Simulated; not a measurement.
Method: DFT PBE, scalar-relativistic, plane waves, PAW. All cells share a 420 eV cutoff and Γ-centred k meshes spaced at most about 0.3 Å⁻¹ (about 0.25 or finer for metals, 2π included). No spin polarisation.

All energies are static (0 K, no zero-point motion).

Two forms of Nb3B4 were relaxed alike.

1.

```cif
data_structure
_symmetry_space_group_name_H-M 'P-43m'
_symmetry_Int_Tables_number 215
_cell_length_a 4.4022
_cell_length_b 4.4022
_cell_length_c 4.4022
_cell_angle_alpha 90.000
_cell_angle_beta 90.000
_cell_angle_gamma 90.000
_cell_volume 85.31
loop_
_atom_site_label
_atom_site_type_symbol
_atom_site_symmetry_multiplicity
_atom_site_Wyckoff_symbol
_atom_site_fract_x
_atom_site_fract_y
_atom_site_fract_z
_atom_site_occupancy
Nb1 Nb 3 d 0.00000 0.00000 0.50000 1
B1 B 4 e 0.63906 0.63906 0.63906 1
```

2.

```cif
data_structure
_symmetry_space_group_name_H-M 'Pm-3m'
_symmetry_Int_Tables_number 221
_cell_length_a 4.4764
_cell_length_b 4.4764
_cell_length_c 4.4764
_cell_angle_alpha 90.000
_cell_angle_beta 90.000
_cell_angle_gamma 90.000
_cell_volume 89.70
loop_
_atom_site_label
_atom_site_type_symbol
_atom_site_symmetry_multiplicity
_atom_site_Wyckoff_symbol
_atom_site_fract_x
_atom_site_fract_y
_atom_site_fract_z
_atom_site_occupancy
Nb1 Nb 3 c 0.00000 0.50000 0.50000 1
B1 B 3 d 0.50000 0.00000 0.00000 1
B2 B 1 a 0.00000 0.00000 0.00000 1
```

Question: Which would you expect to be lower, and how large is the difference?

Answer: Cell 1 is lower, by 0.41 eV/atom. Cell 1 has space group P-43m (No. 215), 12.2 Å³/atom and no gap on its mesh; cell 2 has space group Pm-3m (No. 221), 12.8 Å³/atom and no gap. Counting B atoms around Nb (those within 1.25 times the shortest such distance or 1.15 times the sum of covalent radii, 1.27 where that leaves under three), cell 1 and cell 2 both have Nb 4. Cell 1 holds B–B units of three or more atoms (shortest 1.73 Å); in cell 2 the shortest B–B distance is 2.24 Å, near bonding range too. The denser one is the lower, and pressure would at first widen the difference. Even the lower one lies +0.36 eV/atom against the reference forms of the elements (uncorrected), so neither is stable at this level. Both come from invented guesses. The lowest form computed isn't among them: it has space group Immm (No. 71), 10.5 Å³/atom, is reached from a cell as deposited in COD and lies 1.16 eV/atom below the best shown.

Cells relaxed within their symmetry can be saddle points. Some types were kept out of the candidates beforehand, so the set may lack a known form.
